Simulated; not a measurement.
# YRh2: from the listed structure to its properties

One table from this session's results is given with a row withheld; the runs are named, their logs left out.

Program: an electronic-structure code. Level of theory: DFT PBEsol, scalar-relativistic, plane waves, PAW. These are calculated values, not measurements.

## The system as given

It takes space group Fd-3m (No. 227, cubic). The conventional cell has a = 7.488 Å, b = 7.488 Å, c = 7.488 Å, α = 90.00°, β = 90.00°, γ = 90.00°. Y (site symmetry -43m) has 12 Rh at 3.10 Å and 4 Y at 3.24 Å in its first shell of neighbours. Rh (site symmetry -3m) has 6 Rh at 2.65 Å and 6 Y at 3.10 Å in its first shell of neighbours.

Structure file:

```
CELL_PARAMETERS angstrom
0.00000 3.74400 3.74400
3.74400 0.00000 3.74400
3.74400 3.74400 0.00000
ATOMIC_POSITIONS crystal
Y 0.50000 0.50000 0.50000
Y 0.75000 0.75000 0.75000
Rh 0.12500 0.12500 0.12500
Rh 0.62500 0.12500 0.12500
Rh 0.12500 0.12500 0.62500
Rh 0.12500 0.62500 0.12500
```

Source of the structure: the Crystallography Open Database.

Set-up of the first run:

(A quick probe on a coarse mesh, which set the mesh and smearing, is not shown.)

Input file input.yaml:

```yaml
crystal:
  lattice:
    - [0.0, 3.744, 3.744]
    - [3.744, 0.0, 3.744]
    - [3.744, 3.744, 0.0]
  atoms:
    - { symbol: "Y", position: [0.5, 0.5, 0.5] }
    - { symbol: "Y", position: [0.75, 0.75, 0.75] }
    - { symbol: Rh, position: [0.125, 0.125, 0.125] }
    - { symbol: Rh, position: [0.625, 0.125, 0.125] }
    - { symbol: Rh, position: [0.125, 0.125, 0.625] }
    - { symbol: Rh, position: [0.125, 0.625, 0.125] }
basis:
  ecutwfc: 420
kpoints:
  mp_grid: { grid: [8, 8, 8] }
hamiltonian:
  xc: pbesol
scf:
  occupations: { method: gaussian, width: 0.1 }
output:
  forces: true
  stress: true
  eigenvalues: true
relax:
  adjacent_minimum: "off"
  f_tol: 0.005
  max_steps: 80
  cell: { stress_tol: 0.05 }
```

Run with:

```console
$ dft run input.yaml --threads 1 --pin off --max-ram 2560MiB --backend cpu --events-out ev --progress --plain --runs-dir out
```

Among the steps run: Full relaxation; Bands, states and charges; The cell scaled to 0.97 of its volume; The cell scaled to 1.03 of its volume; The cell scaled to 0.94 of its volume; The cell scaled to 1.06 of its volume.

One table of the session follows, with a row left open; its other results are not shown here.

It belongs to the step «Equation of state». 

| volume (Å³/atom) | energy above the lowest point (meV/atom) | pressure (GPa) |
| --- | --- | --- |
| 16.154 | 37.3 | 12.32 |
| 16.669 | ? | ? |
| 17.185 | 0.0 | 0.00 |
| 17.700 | 8.0 | -4.77 |
| 18.216 | 30.0 | -8.80 |

Q: Estimate the row for volume (Å³/atom) = 16.669 from the others.

Worked estimate for «energy above the lowest point (meV/atom)». A straight line through the neighbours (16.154, 37.3) and (17.185, 0.0) gives 37.3 + (0.0 − 37.3) × (16.669 − 16.154) / (17.185 − 16.154) = 18.7; a parabola fitted to 3 rows on both sides gives 9.8.

The run gave: energy above the lowest point (meV/atom): 8.8; pressure (GPa): 5.65. In «energy above the lowest point (meV/atom)» the line misses by +9.9 and the parabola by +1.0.

Caveats from the session: The start is a reported cell, which holds thermal expansion that this zero-temperature run lacks.

Wall time of the runs with 6 atoms in the input, where recorded: PBEsol single point (6 runs), 3.8 to 96 s each; PBEsol cell relaxation, 54 s. They ran on one thread of Intel Xeon Platinum 8259CL (Skylake/Cascade Lake). The times give a sense of scale, and aren't a controlled comparison. The hosts were shared, and the program was a development build.
